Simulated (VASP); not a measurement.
# Mg3Sb2 (P-3m1) in VASP: notebook

The runs below take Mg3Sb2 through single point, relaxation of cell and atoms, with PBE.

Program: VASP 6.6.1. These are calculated values, not measurements. Logs are shortened: lines on timing, memory, paths and dates and some standing lists are left out, and cuts for length are marked.

### Step 1. The structure

It takes space group P-3m1 (No. 164, trigonal). Conventional cell: a = 4.582 Å, b = 4.582 Å, c = 7.244 Å, α = 90.00°, β = 90.00°, γ = 120.00°. Sb (site symmetry 3m) has 7 Mg at 2.82 to 3.15 Å as nearest neighbours. Around Mg (site symmetry -3m) lie 6 Sb at 3.15 Å. Mg (site symmetry 3m) is surrounded by 4 Sb at 2.82 to 2.86 Å.

### Step 2. Single point, PBE

INCAR

```
  PREC = Accurate
  ENCUT = 520
  EDIFF = 1E-6
  ISMEAR = 0
  SIGMA = 0.015
  LREAL = False
  LASPH = True
  NELM = 80
  ALGO = Fast
  ISIF = 2
  LWAVE = False
  LCHARG = False
  GGA = PE
  NBANDS = 16
```

KPOINTS

```
regular mesh
0
Gamma
  7 7 4
```

POSCAR

```
Mg3Sb2
1.0
    4.5820000000      0.0000000000      0.0000000000
   -2.2910000000      3.9681284001      0.0000000000
    0.0000000000      0.0000000000      7.2440000000
Sb Mg
2 3
Direct
    0.6666666667      0.3333333333      0.7650000000
    0.3333333333      0.6666666667      0.2350000000
    0.0000000000      0.0000000000      0.0000000000
    0.6666666667      0.3333333333      0.3700000000
    0.3333333333      0.6666666667      0.6300000000
```

Potentials or basis: VASP PAW PBE potentials, release 64 (Sb, Mg).

Started as:

```console
$ cat potpaw_PBE.64/Sb/POTCAR potpaw_PBE.64/Mg/POTCAR > POTCAR
$ mpirun -np 1 vasp_std > vasp.out
```

OUTCAR:

```text
PREC = Accurate
   ENCUT = 520
   EDIFF = 1E-6
   ISMEAR = 0
   LREAL = False
   LASPH = True
   NELM = 80
   ISIF = 2
   GGA = PE

 ion  position               nearest neighbor table
   1  0.667  0.333  0.765-   5 2.82   5 2.82   5 2.82   4 2.86   3 3.15   3 3.15   3 3.15
   2  0.333  0.667  0.235-   4 2.82   4 2.82   4 2.82   5 2.86   3 3.15   3 3.15   3 3.15
   3  0.000  0.000  0.000-   1 3.15   2 3.15   2 3.15   1 3.15   1 3.15   2 3.15
   4  0.667  0.333  0.370-   2 2.82   2 2.82   2 2.82   1 2.86   5 3.25   5 3.25   5 3.25
   5  0.333  0.667  0.630-   1 2.82   1 2.82   1 2.82   2 2.86   4 3.25   4 3.25   4 3.25

  LATTYP: Found a hexagonal cell.
 ALAT       =     4.5820000000
 C/A-ratio  =     1.5809690092

  Lattice vectors:

 A1 = (   4.5820000000,   0.0000000000,   0.0000000000)
 A2 = (  -2.2910000000,   3.9681284001,   0.0000000000)
 A3 = (   0.0000000000,   0.0000000000,   7.2440000000)

Analysis of symmetry for initial positions (statically):
=====================================================================
 Subroutine PRICEL returns:
 Original cell was already a primitive cell.

 Routine SETGRP: Setting up the symmetry group for a
 hexagonal supercell.

 Subroutine GETGRP returns: Found 12 space group operations
 (whereof 12 operations were pure point group operations)
 out of a pool of 24 trial point group operations.

The static configuration has the point symmetry D_3d.

Analysis of symmetry for dynamics (positions and initial velocities):
=====================================================================
 Subroutine PRICEL returns:
 Original cell was already a primitive cell.

 Routine SETGRP: Setting up the symmetry group for a
 hexagonal supercell.

 Subroutine GETGRP returns: Found 12 space group operations
 (whereof 12 operations were pure point group operations)
 out of a pool of 24 trial point group operations.

The dynamic configuration has the point symmetry D_3d.

 Subroutine INISYM returns: Found 12 space group operations
 (whereof 12 operations are pure point group operations),
 and found     1 'primitive' translations

----------------------------------------------------------------------------------------

                                     Primitive cell

  volume of cell :     131.7101

  direct lattice vectors                    reciprocal lattice vectors
     4.582000000  0.000000000  0.000000000     0.218245308  0.126003987  0.000000000
    -2.291000000  3.968128400  0.000000000     0.000000000  0.252007974  0.000000000
     0.000000000  0.000000000  7.244000000     0.000000000  0.000000000  0.138045279

  length of vectors
     4.582000000  4.582000000  7.244000000     0.252007974  0.252007974  0.138045279

  position of ions in fractional coordinates (direct lattice)
     0.666666667  0.333333333  0.765000000
     0.333333333  0.666666667  0.235000000
     0.000000000  0.000000000  0.000000000
     0.666666667  0.333333333  0.370000000
     0.333333333  0.666666667  0.630000000

  ion indices of the primitive-cell ions
   primitive index   ion index
                 1           1
                 2           2
                 3           3
                 4           4
                 5           5

----------------------------------------------------------------------------------------

 KPOINTS: regular mesh

Automatic generation of k-mesh.
 Grid dimensions read from file:
 generate k-points for:    7    7    4

 Generating k-lattice:

  Cartesian coordinates                     Fractional coordinates (reciprocal lattice)
     0.031177901  0.018000570  0.000000000     0.142857143  0.000000000  0.000000000
     0.000000000  0.036001139  0.000000000     0.000000000  0.142857143  0.000000000
     0.000000000  0.000000000  0.034511320     0.000000000  0.000000000  0.250000000

  Length of vectors
     0.036001139  0.036001139  0.034511320

  Shift w.r.t. Gamma in fractional coordinates (k-lattice)
     0.000000000  0.000000000  0.000000000

 Subroutine IBZKPT returns following result:
 ===========================================

 Found     28 irreducible k-points:

 Following reciprocal coordinates:
            Coordinates               Weight
  0.000000  0.000000  0.000000      1.000000
  0.142857 -0.000000  0.000000      6.000000
  0.285714 -0.000000  0.000000      6.000000
  0.428571 -0.000000  0.000000      6.000000
  0.142857  0.142857  0.000000      6.000000
  0.285714  0.142857  0.000000     12.000000
[... 16 lines left out ...]
  0.285714 -0.000000  0.500000      6.000000
  0.428571 -0.000000  0.500000      6.000000
 [... further k-points ...]
   k-points           NKPTS =     28   k-points in BZ     NKDIM =     28   number of bands    NBANDS=     16
   number of dos      NEDOS =    301   number of ions     NIONS =      5
   total plane-waves  NPLWV =  69984
   dimension x,y,z NGX =    36 NGY =   36 NGZ =   54
   dimension x,y,z NGXF=    72 NGYF=   72 NGZF=  108
   ions per type =               2   3
   NGX,Y,Z   is equivalent  to a cutoff of  13.06, 13.06, 12.39 a.u.
   NGXF,Y,Z  is equivalent  to a cutoff of  26.12, 26.12, 24.79 a.u.
 SYSTEM =  unknown system
   PREC   = accura    normal or accurate (medium, high low for compatibility)
   ISTART =      0    job   : 0-new  1-cont  2-samecut
   ICHARG =      2    charge: 1-file 2-atom 10-const
   ISPIN  =      1    spin polarized calculation?
   LNONCOLLINEAR =      F non collinear calculations
   LSORBIT =      F    spin-orbit coupling
   LASPH  =      T    aspherical Exc in radial PAW
   ENCUT  =  520.0 eV  38.22 Ry    6.18 a.u.   8.52  8.52 13.47*2*pi/ulx,y,z
   NELM   =     80;   NELMIN=  2; NELMDL= -5     # of ELM steps
   EDIFF  = 0.1E-05   stopping-criterion for ELM
   LREAL  =      F    real-space projection
   EDIFFG = 0.1E-04   stopping-criterion for IOM
   NSW    =      0    number of steps for IOM
   IBRION =     -1    ionic relax: 0-MD 1-quasi-New 2-CG
   NFREE  =      0    steps in history (QN), initial steepest desc. (CG)
   ISIF   =      2    stress and relaxation
   ISYM   =      2    0-nonsym 1-usesym 2-fastsym
   POTIM  = 0.5000    time-step for ionic-motion
   TEBEG  =    0.0;   TEEND  =   0.0 temperature during run
   PSTRESS=    0.0 pullay stress
   NELECT =      16.0000    total number of electrons
   NUPDOWN=      -1.0000    fix difference up-down
   EMIN   =  10.00;   EMAX   =-10.00  energy-range for DOS
   EFERMI =   0.00;   METHOD = LEGACY
   ISMEAR =     0;   SIGMA  =   0.01  broadening in eV -4-tet -1-fermi 0-gaus
   EFERMI_NEDOS =   21; number of points for ismear=-14 and -15
   IALGO  =     68    algorithm
   IMIX   =      4    mixing-type and parameters
     AMIX     =   0.40;   BMIX     =  1.00
     AMIX_MAG =   1.60;   BMIX_MAG =  1.00
  volume/ion in A,a.u.               =      26.34       177.76
  Fermi-wavevector in a.u.,A,eV,Ry     =   0.810790  1.532171  8.944205  0.657381
  Thomas-Fermi vector in A             =   1.920030
   LORBIT       =      0    0 simple, 1 ext, 2 COOP (PROOUT), +10 PAW based schemes
   GGA     = PE    functional components
   LHFCALC =     F    Hartree Fock is set to
   AEXX    =    0.0000 exact exchange contribution
   IVDW    =     0    specifies the selected vdW correction
   LEPSILON=     F    determine dielectric tensor
   LRPA    =     F    only Hartree local field effects (RPA)
 non-spin polarized calculation
 RMM-DIIS sequential band-by-band and
 Gauss-broadening in eV      SIGMA  =   0.01
  energy-cutoff  :      520.00
  volume of cell :      131.71
 maximum number of plane-waves:      3591
 NGX is ok and might be reduce to    36
   NGX = 17   NGY = 17   NGZ = 27

 number of electron      15.9999999 magnetization

 Free energy of the ion-electron system (eV)
  ---------------------------------------------------
  ext. energy  EPLUGINS =         0.00000000
  ---------------------------------------------------
  free energy    TOTEN  =       -14.60393139 eV

  energy without entropy =      -14.60393139  energy(sigma->0) =      -14.60393139

 E-fermi :   4.4249     XC(G=0):  -8.7631

 val. band max:        4.3410822836   @ k =   0.0000   0.0000   0.0000
 cond. band min:       4.6831185580   @ k =   0.0000   0.4286   0.2500
 fundamental gap:      0.3420362743
 Fermi energy:         4.4249461841

 k-point     1 :       0.0000    0.0000    0.0000
  band No.  band energies     occupation
      1      -5.8630      2.00000
      2      -4.6477      2.00000
      3      -0.4909      2.00000
      4       3.3074      2.00000
      5       3.3074      2.00000
      6       4.0257      2.00000
[... 8 lines left out ...]
     15       8.5013      0.00000
     16       9.4809      0.00000

 k-point     2 :       0.1429   -0.0000    0.0000
  band No.  band energies     occupation
      1      -5.7255      2.00000
      2      -4.5683      2.00000
      3      -0.3163      2.00000
      4       2.2002      2.00000
      5       2.9611      2.00000
      6       2.9638      2.00000
[... 8 lines left out ...]
     15       8.4942      0.00000
     16       8.9077      0.00000

 k-point     3 :       0.2857   -0.0000    0.0000
  band No.  band energies     occupation
      1      -5.3489      2.00000
      2      -4.4004      2.00000
      3       0.1754      2.00000
      4       0.7806      2.00000
      5       1.6450      2.00000
      6       2.4650      2.00000
[... 8 lines left out ...]
     15       9.3245      0.00000
     16       9.4250      0.00000
[... 362 lines left out ...]
 k-point    23 :       0.2857   -0.0000    0.5000
  band No.  band energies     occupation
      1      -4.9424      2.00000
      2      -4.9313      2.00000
      3       0.4703      2.00000
      4       0.7161      2.00000
      5       2.3792      2.00000
      6       2.7193      2.00000
[... 8 lines left out ...]
     15       9.6696      0.00000
     16       9.7693      0.00000

 k-point    24 :       0.4286   -0.0000    0.5000
  band No.  band energies     occupation
      1      -4.6395      2.00000
      2      -4.6069      2.00000
      3      -0.3180      2.00000
      4      -0.0569      2.00000
      5       2.6423      2.00000
      6       2.6967      2.00000
[... 8 lines left out ...]
     15      10.1964      0.00000
     16      10.3682      0.00000

 [... further k-points ...]

------------------------ aborting loop because EDIFF is reached ----------------------------------------

  FORCE on cell =-STRESS in cart. coord.  units (eV):
  Direction    XX          YY          ZZ          XY          YZ          ZX
  --------------------------------------------------------------------------------------
  -------------------------------------------------------------------------------------
  Total        0.5928254      0.5928254      1.1783179      0.0000000      0.0000000      0.0000000
  in kB        7.2113755      7.2113755     14.3335515      0.0000000      0.0000000      0.0000000
  external PRESSURE =       9.5854342 kB  Pullay stress =       0.0000000 kB

 VOLUME and BASIS-vectors are now :
 -----------------------------------------------------------------------------
  energy-cutoff  :      520.00
  volume of cell :      131.71
      direct lattice vectors                 reciprocal lattice vectors
     4.582000000  0.000000000  0.000000000     0.218245308  0.126003987  0.000000000
    -2.291000000  3.968128400  0.000000000     0.000000000  0.252007974  0.000000000
     0.000000000  0.000000000  7.244000000     0.000000000  0.000000000  0.138045279

 POSITION                                       TOTAL-FORCE (eV/Angst)
 -----------------------------------------------------------------------------------
      2.29100      1.32271      5.54166         0.000000      0.000000      0.496708
     -0.00000      2.64542      1.70234        -0.000000      0.000000     -0.496708
      0.00000      0.00000      0.00000        -0.000000      0.000000      0.000000
      2.29100      1.32271      2.68028        -0.000000      0.000000     -0.152067
     -0.00000      2.64542      4.56372         0.000000     -0.000000      0.152067
 -----------------------------------------------------------------------------------
    total drift:                                0.000000      0.000000      0.000000

  FREE ENERGIE OF THE ION-ELECTRON SYSTEM (eV)
  ---------------------------------------------------
  free  energy   TOTEN  =       -14.6039313897 eV

  energy  without entropy=      -14.6039313897  energy(sigma->0) =      -14.60393139
```

Wall time 29 s (1 thread of Intel Xeon 6975P-C (Granite Rapids), shared host); peak memory 0.26 GiB.

What came out:

| Item | Value |
| --- | --- |
| Free energy | -14.6039 eV |
| Pressure | 1.0 GPa |
| Largest force | 0.497 eV/Å |
| Band gap on the k mesh | 0.34 eV, indirect (least direct gap 1.17 eV) |

Forces in eV/Å, atoms in the order of the input:
```
Sb   0.000  0.000  0.497
Sb   0.000  0.000 -0.497
Mg   0.000  0.000  0.000
Mg   0.000  0.000 -0.152
Mg   0.000  0.000  0.152
```

Levels at points of the mesh, in eV from the valence-band top:
| k point | band 4 | band 5 | band 6 | band 7 | band 8 | band 9 | band 10 | band 11 | band 12 | band 13 |
| --- | --- | --- | --- | --- | --- | --- | --- | --- | --- | --- |
| (0.00, 0.00, 0.00) | -1.03 | -1.03 | -0.32 | -0.32 | 0.00 | 1.17 | 1.34 | 3.14 | 3.14 | 4.07 |
| (0.00, 0.00, 0.50) | -2.94 | -0.77 | -0.77 | -0.60 | -0.60 | 1.87 | 1.95 | 2.83 | 2.83 | 3.59 |

Caveat: spin-orbit coupling is left out, which moves the levels of the heavy elements; an odd mesh through Γ misses points on the zone boundary, where band edges often lie.

### Step 3. Relaxation of cell and atoms, PBE

INCAR

```
PREC     = Accurate       # precision mode
ENCUT    = 600            # plane-wave cutoff, eV
EDIFF    = 1E-6           # SCF threshold, eV
ISMEAR   = -1             # smearing method
SIGMA    = 0.05           # smearing width, eV
LREAL    = False          # projectors in reciprocal space
LASPH    = True           # aspherical terms in the spheres
NELM     = 100            # most SCF steps
ALGO     = Normal         # electronic algorithm
ISIF     = 3              # what is computed and relaxed
LWAVE    = False          # write WAVECAR
LCHARG   = False          # write CHGCAR
GGA      = PE             # functional
IBRION   = 2              # ionic algorithm
NSW      = 40             # ionic steps
EDIFFG   = -0.02          # ionic threshold
```

KPOINTS

```
Automatic mesh
0
Gamma
  7 7 4
```

POSCAR is that of step 2.

Potentials or basis: VASP PAW PBE potentials, release 54 (Sb, Mg).

Started as:

```console
$ cat potpaw_PBE.54/Sb/POTCAR potpaw_PBE.54/Mg/POTCAR > POTCAR
$ mpirun -np 1 vasp_std > vasp.out
```

It took 1.9 min on 1 thread of Intel Xeon 6975P-C (Granite Rapids), shared host; peak memory 0.35 GiB.

It converged, with:

```yaml
Free_energy: -14.6439 eV
Relaxed_volume: 26.63 Å³/atom
Relaxed_cell: a = 4.595 Å, b = 4.595 Å, c = 7.281 Å, α = 90.00°, β = 90.00°, γ = 120.00°
Space_group_after_relaxing_to_0.05_Å: P-3m1 (No. 164)
Energy_gained_by_relaxing: 7.9 meV/atom
Ionic_steps: 6
Pressure_after_relaxing: 0.0 GPa
Largest_force_after_relaxing: 0.009 eV/Å
Band_gap_on_the_k_mesh: 0.20 eV, indirect (least direct gap 1.01 eV)
```

Forces on the atoms (eV/Å):
```
Sb   0.000  0.000  0.008
Sb   0.000  0.000 -0.008
Mg   0.000  0.000  0.000
Mg   0.000  0.000  0.009
Mg   0.000  0.000 -0.009
```

Stress tensor (GPa, compression positive):
```
 0.05  0.00  0.00
 0.00  0.05  0.00
 0.00  0.00 -0.12
```

The path:
```csv
step,energy change (eV),largest force (eV/Å),pressure (GPa),volume (Å³)
1,0.0000,0.4974,0.95,131.71
2,-0.0266,0.2449,-0.25,134.72
3,-0.0275,0.1931,-0.50,135.42
4,-0.0349,0.1240,-0.24,134.32
5,-0.0384,0.0357,0.10,132.95
6,-0.0396,0.0087,0.00,133.13
```

Final structure:
```
Sb Mg
1.0
     4.59485    0.00000    0.00000
    -2.29742    3.97925    0.00000
     0.00000    0.00000    7.28129
Sb Mg
2 3
Direct
  0.66667 0.33333 0.77435
  0.33333 0.66667 0.22565
  0.00000 0.00000 0.00000
  0.66667 0.33333 0.36769
  0.33333 0.66667 0.63231
```

Levels at points of the mesh, in eV from the valence-band top:
| k point | band 4 | band 5 | band 6 | band 7 | band 8 | band 9 | band 10 | band 11 | band 12 |
| --- | --- | --- | --- | --- | --- | --- | --- | --- | --- |
| (0.00, 0.00, 0.00) | -1.07 | -1.07 | -0.38 | -0.38 | 0.00 | 1.01 | 1.19 | 3.04 | 3.04 |
| (0.00, 0.00, 0.50) | -2.98 | -0.76 | -0.76 | -0.71 | -0.71 | 1.75 | 1.80 | 2.70 | 2.70 |

Caveat: spin-orbit coupling is left out, which moves the levels of the heavy elements; an odd mesh through Γ misses points on the zone boundary, where band edges often lie.

[end of part 1 of 2]
